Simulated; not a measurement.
Single points with PBE, PAW, spin-restricted, at the geometries given.

Task: Rank them by the largest positive Bader charge, smallest first.
A.
TePb (420 eV, 7×7×7 mesh on the cell that ran, as a rule the primitive one, fermi-dirac 0.0201 eV)
```
Pb Te
1.0
     0.00000    4.43944    0.00000
     4.43944    0.00000    0.00000
     2.21972    2.21972   -3.45502
Pb Te
1 1
Direct
  0.00000 0.00000 0.00000
  0.42800 0.42800 0.14400
```
B.
GePd (420 eV, 6×10×6 mesh on the cell that ran, as a rule the primitive one, fermi-dirac 0.1 eV)
```
Ge Pd
1.0
     5.73689    0.00000    0.00000
     0.00000    3.45384    0.00000
     0.00000    0.00000    6.21016
Ge Pd
4 4
Direct
  0.19000 0.25000 0.57500
  0.31000 0.75000 0.07500
  0.69000 0.25000 0.92500
  0.81000 0.75000 0.42500
  0.00500 0.25000 0.18800
  0.49500 0.75000 0.68800
  0.50500 0.25000 0.31200
  0.99500 0.75000 0.81200
```
C.
LaGe2 (420 eV, 6×6×6 mesh on the cell that ran, as a rule the primitive one, methfessel-paxton 0.0483 eV)
```cif
data_structure
_symmetry_space_group_name_H-M 'I4_1/amd:1'
_symmetry_Int_Tables_number 141
_cell_length_a 4.3006
_cell_length_b 4.3006
_cell_length_c 14.4870
_cell_angle_alpha 90.000
_cell_angle_beta 90.000
_cell_angle_gamma 90.000
_cell_volume 267.93
loop_
_atom_site_label
_atom_site_type_symbol
_atom_site_symmetry_multiplicity
_atom_site_Wyckoff_symbol
_atom_site_fract_x
_atom_site_fract_y
_atom_site_fract_z
_atom_site_occupancy
Ge1 Ge 8 e 0.50000 0.50000 0.91500 1
La1 La 4 a 0.00000 0.00000 0.00000 1
```

Result: B (+0.40 e), A (+0.63 e), C (+1.31 e).

Origins: GePd, a database entry at a rescaled volume; TePb, a known structure type with other elements, at an estimated volume; LaGe2, a known structure type with other elements, at an estimated volume. Caveats for one or more cells: atoms or cell far from equilibrium; no spin-orbit coupling, which can shift this gap by tenths of an eV; the mesh misses a band edge that the path finds.

Time and hardware: 3 timed runs behind this (inputs of 2 to 8 atoms) took 35 s to 1.8 min of wall time each, on one thread (processor not recorded). The program was a development build.
